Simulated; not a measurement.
**LiO: the effect of exact exchange**

Crystal: LiO.

```
CELL_PARAMETERS angstrom
2.53812 0.00000 0.00000
0.00000 2.53812 0.00000
0.00000 0.00000 2.53812
ATOMIC_POSITIONS crystal
Li 0.48935 0.54891 0.46859
O 0.01065 0.95109 0.03141
```

The cell comes from a database or a generator and needn't be the stable form of this composition.

The cell isn't the ideal one: atom 1 moved 0.30 Å.

Alike in all runs:

* Program: an electronic-structure code
* Task: single point
* Functional: HSE06 form with a typed share of exact exchange
* Potentials or basis: built-in PAW
* Cutoff: 420 eV (not typed: the program's choice for these potentials)
* k mesh: 5 × 5 × 5
* Occupations: fermi-dirac, width 0.05 eV
* Spin: no spin polarisation

```csv
exact exchange,pressure (GPa),largest force (eV/Å)
0.05,-3.6,0.47
0.1,-4.5,0.47
0.15,?,?
0.2,-6.2,0.45
0.25,-7.1,0.45
0.3,-7.9,0.43
```

Task: What does the run with exact exchange 0.15 give?

Result: Pressure -5.3 GPa; largest force 0.46 eV/Å.

Worked out: A straight line through the other rows of the pressure, of slope -17.2 GPa per unit of exact exchange, gives -5.3 GPa, against the run's -5.3. A straight line through the other rows of the largest force, of slope -0.153 eV/Å per unit of exact exchange, gives 0.46 eV/Å, against the run's 0.46.

Caveats: all runs use coarse meshes; an odd number of electrons without spin polarisation forces a metal; a magnetic or distorted state may lie lower; the PAW data sets come from PBE, with cores solved anew for the run's functional, which leaves a small shift of forces and pressure; the thresholds are loose for stress.

Time and hardware: 6 timed runs behind this (inputs of 2 atoms) took 8.4 to 13 s of wall time each (median 10 s), on 2 threads of Arm Neoverse V1. Launch command: `dft run input.yaml --threads 2 --pin off --max-ram 5632MiB --backend cpu --events-out ev --progress --plain --runs-dir out`. The hosts were shared with other jobs. The program was a development build.
